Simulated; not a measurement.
Calculated ⁶⁵Cu NMR of the central transition for ZnCu2SiS4

Cell: a Materials Project structure (computed, not necessarily an observed phase), taken as it stands.

Space group Pc (No. 7); a = 6.0999, b = 6.3568, c = 9.5567 Å, β = 129.65°.

```
site  Wyckoff  site symmetry       x       y       z
  Zn       2a              1  0.1469  0.6736  0.7294
  Si       2a              1  0.3890  0.1740  0.9760
 Cu5       2a              1  0.6454  0.6742  0.2232
 Cu7       2a              1  0.8889  0.8470  0.9726
  S9       2a              1  0.5159  0.6687  0.7161
 S11       2a              1  0.0293  0.6739  0.2348
 S13       2a              1  0.7366  0.1759  0.9724
 S15       2a              1  0.2704  0.8585  0.9798
```

One atom of each set is listed.

Method: Kohn–Sham DFT, PBE, plane waves and PAW, scalar-relativistic, 420 eV cutoff, Γ-centred 6×5×4 k-points, Fermi–Dirac smearing 0.02 eV.

⁶⁵Cu has I = 3/2 and Q = -204.0 mb (Pyykkö 2018); at 35.2 T its Larmor frequency is ν₀ = 426.0 MHz. Only the quadrupole interaction is simulated: positions count from each site's isotropic chemical shift, and J coupling is left out, as are shift anisotropy and dipolar coupling, which fast spinning averages.

(1) What does the ⁶⁵Cu spectrum (fast magic-angle spinning) show for each site?

Answers

(1) 

```csv
site,first shell,C_Q (MHz),η,P_Q (MHz),δ_QIS (ppm),breadth (kHz)
Cu5,4 S at 2.27–2.30 Å,-8.00,0.92,9.06,-11.3,10.7
Cu7,4 S at 2.29–2.34 Å,-7.55,0.50,7.86,-8.51,8.42
```

δ_QIS = −(ν_Q²/30ν₀²)[I(I+1) − 3/4](1 + η²/3) × 10⁶ ppm with ν_Q = 3|C_Q|/[2I(2I−1)]; it falls as 1/B₀² in ppm, and the breadth as 1/B₀ in kHz.

The run took 2.8 min of wall time (2.8 min of CPU time) and 1 GiB at its peak, on 1 thread of Arm Neoverse V2 (aarch64; 8 cores open to the job, memory cap 3.0 GiB, no GPU), a shared host with a load of 0.4 a core.
